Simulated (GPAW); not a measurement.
**CuAu3 in GPAW: the effect of target pressure**

CuAu3:

```
Au Cu
1.0
     3.98000    0.00000    0.00000
     0.00000    3.98000    0.00000
     0.00000    0.00000    3.98000
Au Cu
3 1
Direct
  0.50000 0.50000 0.00000
  0.50000 0.00000 0.50000
  0.00000 0.50000 0.50000
  0.00000 0.00000 0.00000
```

Alike in all runs:

- Program: GPAW 26.7.0
- Task: relaxation of cell and atoms
- Functional: PBEsol
- Potentials or basis: PAW data sets generated in the run's folder for this functional
- Cutoff: 600 eV
- Basis: pw
- k mesh: 7 × 7 × 7
- Occupations: fermi-dirac, width 0.05 eV
- Spin: no spin polarisation

Each run relaxes the cell or the atoms first.

| target pressure | target pressure | relaxed volume (Å³/atom) |
| --- | --- | --- |
| 0 GPa | - | 15.92 |
| 2 GPa | 2 GPa | ? |
| 5 GPa | 5 GPa | 15.50 |
| 10 GPa | 10 GPa | 15.15 |
| 20 GPa | 20 GPa | 14.57 |
| 30 GPa | 30 GPa | 14.09 |

Q: What does the run with target pressure 2 GPa give?

A: Relaxed volume 15.76 Å³/atom.

Worked out: In Murnaghan's law V^(-B') rises as a straight line in P. The other rows fit best with B' = 5.0, V0 = 15.92 Å³/atom and B0 = 179 GPa, which gives 15.74 Å³/atom at 2 GPa, against the run's 15.76.

Caveats: with these Cu and Au data sets, volumes or pressures lay over 1.5 % or 2 GPa off other programs in two to four cells of ten; the real-space grid changes only in steps as the cell moves; the relaxation stopped at its first step, so nothing moved (some runs).

Runs at the PBE level aren't shown here.

Cost: 6 timed runs behind this (PBEsol cell relaxation; inputs of 4 atoms) took 28 to 95 s of wall time each (median 70 s), on one thread of Intel Xeon Platinum 8488C (Sapphire Rapids). The hosts were shared with other jobs, which can slow a run.
